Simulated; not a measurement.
A sound run on MnNi₃ (Pm-3m), parallel moments (DFT, PBE, all-electron PAW with datasets made for the crystal, scalar-relativistic):

```yaml
crystal:
  lattice:
    - [3.593, 0.0, 0.0]
    - [0.0, 3.593, 0.0]
    - [0.0, 0.0, 3.593]
  atoms:
    - { symbol: Mn, position: [0.0, 0.0, 0.0], spin: 4.0 }
    - { symbol: Ni, position: [0.0, 0.5, 0.5], spin: 1.5 }
    - { symbol: Ni, position: [0.5, 0.0, 0.5], spin: 1.5 }
    - { symbol: Ni, position: [0.5, 0.5, 0.0], spin: 1.5 }
magnetization:
  spin_polarized: true
kpoints:
  mp_grid: { grid: [8, 8, 8] }
scf:
  occupations: { method: fermi_dirac, width: 0.03 }
  lower_state_search: "off"
hamiltonian:
  xc: pbe
  pseudopotentials: { kind: all_electron, datasets: crystal }
output:
  forces: true
  stress: true
  eigenvalues: true
```

It converged in 20 iterations. Site moments (μB): Mn1 3.26, Ni2 0.61, Ni3 0.61, Ni4 0.61. Cell moment 5.04 μB. Pressure -3.55 GPa.

The input is then changed, output keys apart:

```diff
+  n_extra_bands: 2
```

Question: How does the run end?

Answer: The input was rejected before any iteration.
```
Error: inconsistent input (scf.n_extra_bands): n_bands = 37 cannot host the net starting moment |Σ_I m_I| = 8.5000 μB: with N_el = 69 the majority spin channel must hold (N_el + |M|)/2 = 38.7500 electrons at no more than one per band — at least 39 bands (37 bands cap the reachable moment at 2·n_bands − N_el = 5.0000 μB); raise scf.n_extra_bands until at least 39 bands are solved (omitted, it auto-derives to 47) or lower the seeds (crystal.atoms[].spin / magnetization.per_species / magnetization.initial_magnetization)
```
